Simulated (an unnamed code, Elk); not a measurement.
**Density of states of TlBr**

```cif
data_structure
_symmetry_space_group_name_H-M 'Pm-3m'
_symmetry_Int_Tables_number 221
_cell_length_a 3.9700
_cell_length_b 3.9700
_cell_length_c 3.9700
_cell_angle_alpha 90.000
_cell_angle_beta 90.000
_cell_angle_gamma 90.000
_cell_volume 62.57
loop_
_atom_site_label
_atom_site_type_symbol
_atom_site_symmetry_multiplicity
_atom_site_Wyckoff_symbol
_atom_site_fract_x
_atom_site_fract_y
_atom_site_fract_z
_atom_site_occupancy
Tl1 Tl 1 a 0.00000 0.00000 0.00000 1
Br1 Br 1 b 0.50000 0.50000 0.50000 1
```

The runs use the primitive cell with vectors (3.970, 0.000, 0.000), (0.000, 3.970, 0.000), (0.000, 0.000, 3.970) Å, to which the k mesh refers.

The cell is COD entry 9008793, as deposited and not checked against the literature; nothing was relaxed. It is an old determination, and later ones may differ.

No spin–orbit coupling, which matters for the heavy atoms here.

Theory: DFT, PBE, all-electron APW+lo, Dirac cores, scalar-relativistic bands (Elk 11.2.3 with local patches).

Settings: a Γ-centred 6×6×6 k mesh, Fermi–Dirac smearing of 0.0136 eV, R·Kmax = 8 on the mean sphere radius, lmax = 10, no spin polarisation; the unnamed code's LAPW agrees with Elk's plain run of this crystal within 0.15 eV in the gap (where the two part, Elk's levels and gaps are left out).

Task: Which of the resolved shells contributes most in the top eV of the valence band?

Result: Br p, with 60 % of all states there; Tl s follows with 14 %.

Task: Where is the centre of the filled Tl d states between -15 eV and the top of the filled states?

Result: -9.97 eV from the valence-band top.

Task: Tabulate the density of states.

Result: States per eV and cell, averaged over 0.4 eV, from -10.3 to 6.9 eV, with energies (bin centres) from the valence-band top; empty bins are left out. The partial columns, the largest 5 alone, are parts inside the muffin-tin spheres by angular momentum, or the part between the spheres (interstitial), summed over atoms of an element.
```json
{"E (eV)": "-10.2", "total": "14.19", "Tl d": "13.76", "interstitial": "0.39", "Br p": "0.01", "Tl p": "0.00", "Tl s": "0.00"}
{"E (eV)": "-9.8", "total": "11.75", "Tl d": "11.42", "interstitial": "0.30", "Br p": "0.01", "Tl p": "0.00", "Tl s": "0.00"}
{"E (eV)": "-5.5", "total": "0.25", "Tl d": "0.00", "interstitial": "0.09", "Br p": "0.03", "Tl p": "0.00", "Tl s": "0.12"}
{"E (eV)": "-5.2", "total": "1.57", "Tl d": "0.01", "interstitial": "0.56", "Br p": "0.18", "Tl p": "0.01", "Tl s": "0.78"}
{"E (eV)": "-4.8", "total": "1.64", "Tl d": "0.01", "interstitial": "0.58", "Br p": "0.19", "Tl p": "0.01", "Tl s": "0.83"}
{"E (eV)": "-4.4", "total": "0.85", "Tl d": "0.00", "interstitial": "0.29", "Br p": "0.10", "Tl p": "0.01", "Tl s": "0.44"}
{"E (eV)": "-4.0", "total": "0.50", "Tl d": "0.00", "interstitial": "0.16", "Br p": "0.05", "Tl p": "0.01", "Tl s": "0.28"}
{"E (eV)": "-3.6", "total": "0.26", "Tl d": "0.00", "interstitial": "0.07", "Br p": "0.02", "Tl p": "0.00", "Tl s": "0.16"}
{"E (eV)": "-3.2", "total": "0.11", "Tl d": "0.00", "interstitial": "0.03", "Br p": "0.01", "Tl p": "0.00", "Tl s": "0.07"}
{"E (eV)": "-2.8", "total": "0.35", "Tl d": "0.00", "interstitial": "0.14", "Br p": "0.16", "Tl p": "0.02", "Tl s": "0.02"}
{"E (eV)": "-2.5", "total": "1.58", "Tl d": "0.01", "interstitial": "0.63", "Br p": "0.83", "Tl p": "0.08", "Tl s": "0.02"}
{"E (eV)": "-2.1", "total": "2.54", "Tl d": "0.02", "interstitial": "0.95", "Br p": "1.37", "Tl p": "0.11", "Tl s": "0.09"}
{"E (eV)": "-1.7", "total": "2.63", "Tl d": "0.03", "interstitial": "0.88", "Br p": "1.49", "Tl p": "0.08", "Tl s": "0.15"}
{"E (eV)": "-1.3", "total": "3.26", "Tl d": "0.03", "interstitial": "0.97", "Br p": "2.02", "Tl p": "0.06", "Tl s": "0.17"}
{"E (eV)": "-0.9", "total": "2.86", "Tl d": "0.02", "interstitial": "0.77", "Br p": "1.82", "Tl p": "0.03", "Tl s": "0.21"}
{"E (eV)": "-0.5", "total": "1.90", "Tl d": "0.01", "interstitial": "0.45", "Br p": "1.11", "Tl p": "0.02", "Tl s": "0.31"}
{"E (eV)": "-0.1", "total": "0.45", "Tl d": "0.00", "interstitial": "0.10", "Br p": "0.26", "Tl p": "0.00", "Tl s": "0.09"}
{"E (eV)": "2.2", "total": "0.04", "Tl d": "0.00", "interstitial": "0.02", "Br p": "0.00", "Tl p": "0.01", "Tl s": "0.00"}
{"E (eV)": "2.5", "total": "0.28", "Tl d": "0.00", "interstitial": "0.15", "Br p": "0.02", "Tl p": "0.09", "Tl s": "0.00"}
{"E (eV)": "2.9", "total": "0.76", "Tl d": "0.00", "interstitial": "0.40", "Br p": "0.06", "Tl p": "0.25", "Tl s": "0.01"}
{"E (eV)": "3.3", "total": "1.58", "Tl d": "0.01", "interstitial": "0.80", "Br p": "0.17", "Tl p": "0.51", "Tl s": "0.01"}
{"E (eV)": "3.7", "total": "2.18", "Tl d": "0.02", "interstitial": "1.08", "Br p": "0.26", "Tl p": "0.72", "Tl s": "0.02"}
{"E (eV)": "4.1", "total": "1.48", "Tl d": "0.01", "interstitial": "0.72", "Br p": "0.17", "Tl p": "0.50", "Tl s": "0.01"}
{"E (eV)": "4.5", "total": "1.24", "Tl d": "0.01", "interstitial": "0.59", "Br p": "0.14", "Tl p": "0.44", "Tl s": "0.01"}
{"E (eV)": "4.9", "total": "1.34", "Tl d": "0.02", "interstitial": "0.62", "Br p": "0.15", "Tl p": "0.49", "Tl s": "0.01"}
{"E (eV)": "5.2", "total": "1.24", "Tl d": "0.02", "interstitial": "0.57", "Br p": "0.14", "Tl p": "0.47", "Tl s": "0.01"}
{"E (eV)": "5.6", "total": "1.22", "Tl d": "0.02", "interstitial": "0.54", "Br p": "0.12", "Tl p": "0.49", "Tl s": "0.01"}
{"E (eV)": "6.0", "total": "1.99", "Tl d": "0.01", "interstitial": "0.86", "Br p": "0.15", "Tl p": "0.88", "Tl s": "0.01"}
{"E (eV)": "6.4", "total": "1.74", "Tl d": "0.01", "interstitial": "0.74", "Br p": "0.11", "Tl p": "0.81", "Tl s": "0.01"}
{"E (eV)": "6.8", "total": "0.44", "Tl d": "0.00", "interstitial": "0.18", "Br p": "0.02", "Tl p": "0.21", "Tl s": "0.00"}
```

Wall times with 2 atoms in the input: unnamed code, 15 s on one thread (processor not recorded). Some hosts were shared, so the times are rough. The unnamed code was a development build.
